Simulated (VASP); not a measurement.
GaAs: single point with PBE

GaAs:

```
As Ga
1.0
     3.99359    0.00000    0.00000
    -1.99680    3.45855    0.00000
     0.00000    0.00000    6.58611
As Ga
2 2
Cartesian
  1.9968 1.1529 5.7564
  0.0000 2.3057 2.4633
  1.9968 1.1529 3.2929
  0.0000 2.3057 6.5860
```

Measurements of this composition are mostly on another form, of space group No. 216.

```
Program             : VASP 6.6.1
Task                : single point
Functional          : PBE
Potentials or basis : VASP PAW PBE potentials, release 64 (As, Ga_d)
Cutoff              : 520 eV
k mesh              : 8 × 8 × 4
Occupations         : gaussian, width 0.018 eV
Spin                : no spin polarisation
```

* Pressure: 2.9 GPa
* Largest force: 0.015 eV/Å
* Band gap on the k mesh: 0.47 eV, direct

Forces on the atoms (eV/Å):
```
As   0.000  0.000 -0.015
As   0.000  0.000 -0.015
Ga   0.000  0.000  0.015
Ga   0.000  0.000  0.015
```

Stress tensor (GPa, compression positive):
```
2.95 0.00 0.00
0.00 2.95 0.00
0.00 0.00 2.84
```

Levels at points of the mesh, in eV from the valence-band top:
```
           k point  band 14  band 15  band 16  band 17  band 18  band 19  band 20  band 21  band 22  band 23
(0.00, 0.00, 0.00)    -1.25    -1.25    -0.18     0.00     0.00     0.47     0.71     3.48     3.48     3.84
(0.50, 0.00, 0.00)    -5.85    -4.11    -2.72    -2.42    -1.22     1.32     2.29     3.79     4.55     5.53
(0.00, 0.00, 0.50)    -4.27    -0.71    -0.71    -0.71    -0.71     1.43     1.43     4.29     4.29     4.29
(0.50, 0.00, 0.50)    -6.73    -2.21    -2.21    -2.09    -2.09     1.28     1.28     2.91     2.91     6.81
```

Run time: 31 s on 1 thread of Intel(R) Xeon(R) 6975P-C (Granite Rapids), with other jobs on the host, peak memory 0.21 GiB.

A k mesh can miss the band edges. A hybrid or GW would open this gap; PBE tends to underestimate it.
